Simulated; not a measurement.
Runs of the program on Ti2Cd. The structure is tetragonal, space group I4/mmm (No. 139). Conventional cell: a = 2.865 Å, b = 2.865 Å, c = 13.420 Å, α = 90.00°, β = 90.00°, γ = 90.00°. Around Cd (site symmetry 4/mmm) lie 4 Cd at 2.87 Å and 8 Ti at 3.11 Å. Ti (site symmetry 4mm) is surrounded by 8 Ti at 2.84 to 2.87 Å and 4 Cd at 3.11 Å.

| level | cutoff (eV) | gap on the mesh (eV) | pressure (GPa) | relaxed volume (Å³/atom) |
| --- | --- | --- | --- | --- |
| r2SCAN | 500 | none | 0.0 | 18.17 |
| RPBE | 420 | none | 0.0 | 19.12 |
| LDA | 420 | none | 0.0 | (b) |
| PBEsol | 420 | none | 0.0 | (a) |
| revPBE | 420 | none | 0.0 | 18.94 |

Alike in all rows: task relaxation of cell and atoms; potentials or basis built-in PAW; no spin polarisation; cell relaxed; k mesh 13 × 13 × 13; smearing fermi-dirac 0.05 eV.

Task: Estimate the missing entries.

Result: (a) 17.61; (b) 16.93.

Caveats: the plane-wave basis is chosen anew once the cell has moved, so the energies of steps on either side of that aren't comparable; the PAW data sets come from PBE, with cores solved anew for the run's functional, which leaves a small shift of forces and pressure.

A k mesh can miss the band edges, and the runs leave out spin-orbit coupling on Cd.

A gap of «none» marks a metal or a gap under the smearing width.

Runs at the PBE level aren't shown here.

Wall times with 3 atoms in the input: RPBE cell relaxation, 32 s; PBEsol cell relaxation, 40 s; revPBE cell relaxation, 41 s; LDA cell relaxation, 51 s; r2SCAN cell relaxation, 97 s. They ran on 2 threads of Arm Neoverse V2. Each time covers all that its run computed. The hosts were shared with other jobs. The program was a development build.
